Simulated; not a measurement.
**93Nb nuclear quadrupole resonance in SrNb2Bi2O9**

Cell: an entry of the Crystallography Open Database (COD), ions relaxed with PBE at fixed cell.

Space group Cmc2_1 (No. 36); a = 25.0000, b = 5.5060, c = 5.5060 Å.

| site | Wyckoff | site symmetry | x | y | z |
| --- | --- | --- | --- | --- | --- |
| Sr | 4a | m.. | 0.5000 | 0.7462 | 0.0197 |
| Nb | 8b | 1 | 0.4150 | 0.7521 | 0.5079 |
| Bi | 8b | 1 | 0.6994 | 0.2757 | 0.5672 |
| O11 | 8b | 1 | 0.3417 | 0.6840 | 0.4859 |
| O15 | 8b | 1 | 0.2515 | 0.9913 | 0.2925 |
| O19 | 8b | 1 | 0.5870 | 0.9564 | 0.1958 |
| O23 | 8b | 1 | 0.9314 | 0.9707 | 0.2645 |
| O27 | 4a | m.. | 0.5000 | 0.8007 | 0.4818 |

One atom of each set is listed; the run and its k-mesh use a cell of 28 atoms with edges of 12.80, 12.80, 5.51 Å.

Level of theory: DFT, PBE, plane waves and PAW, scalar-relativistic, 420 eV cutoff, Γ-centred 4×4×4 k-points, Fermi–Dirac smearing 0.02 eV.

93Nb: I = 9/2, Q = -320.0 mb (year-2017 value). Static lattice, zero field.

Problem. At which frequencies do the 93Nb NQR lines lie?

Solution. For I = 9/2 and η = 0 the lines are |C_Q|/24 times 1, 2, 3 and 4; η shifts the lowest up most.

| site | atoms | V_zz (10²¹ V/m²) | C_Q (MHz) | η | line frequencies (MHz) |
| --- | --- | --- | --- | --- | --- |
| Nb | 4 | 4.57 | -35.3 | 0.55 | 2.78, 3.52, 4.15, 5.74 |

At this cell the principal stresses reach 5 GPa in size with PBE, which can matter for small gradients. Without spin–orbit coupling (the program notes it for Nb) the gradients can shift by some per cent, and by up to a factor of two, as the program warns.

The relaxation (12 steps) took 5.5 min of wall time (22 min of CPU time) and 2.2 GiB at its peak, on 4 threads of Arm Neoverse V2 (aarch64; 32 cores open to the job, memory cap 8.0 GiB, no GPU), a shared host with a load of 0.4 a core.
